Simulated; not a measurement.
How settings move the G0W0 gap of Cs2O (R-3m)

Cs2O (started from an entry of an open crystallographic database), relaxed with r2SCAN; one-shot G0W0 without spin-orbit coupling. No spin polarisation and no zero-point or thermal motion.

```
Cs O
1.0
     2.09383    1.20887    6.75678
    -2.09383    1.20887    6.75678
     0.00000   -2.41774    6.75678
Cs O
2 1
Direct
  0.25884 0.25884 0.25884
  0.74116 0.74116 0.74116
  0.00000 0.00000 0.00000
```

Gaps are read over the mesh points alone. G0W0 here is at a finite number of bands, screening cutoff and k mesh, not at the basis limit.
```
 start  potentials      frequency model   mesh  empty bands  screening cutoff (eV)  Kohn-Sham gap (eV)  G0W0 gap (eV)
r2SCAN         PAW  contour deformation  6×6×6          233                    100                1.32           1.55
r2SCAN         PAW  contour deformation  6×6×6          562                    180                1.32           1.70
r2SCAN         PAW  contour deformation  6×6×6         1091                    260                1.32           1.79
 HSE06         PAW  contour deformation  6×6×6          562                    180                1.93           2.15
   PBE         PAW  contour deformation  6×6×6          562                    180                0.98           1.62
```

G0W0 moves the gap on the mesh from 1.32 eV (r2SCAN) to 1.79 eV (L to Γ). Renormalisation factors Z lie between 0.64 and 0.81.

Raising bands and cutoff together moves the gap by +0.15 eV (100 to 180 eV), then +0.09 eV (180 to 260 eV); the last step is still large, so the basis limit isn't reached. Starting from HSE06 (1.93 eV against r2SCAN's 1.32 eV) gives 2.15 eV, +0.45 eV from G0W0@r2SCAN at the same screening cutoff. Starting from PBE (0.98 eV against r2SCAN's 1.32 eV) gives 1.62 eV, -0.08 eV from G0W0@r2SCAN at the same screening cutoff. r2SCAN runs take a wave cutoff of 500 eV.

Run times: 5 timed runs behind this (inputs of 3 atoms) took 2 to 15 min of wall time each (median 6.6 min), on one NVIDIA H100 GPU, with 2 threads of AMD EPYC 7R13 (Zen 3). The hosts were shared, so the times are rough. The program was a development build.
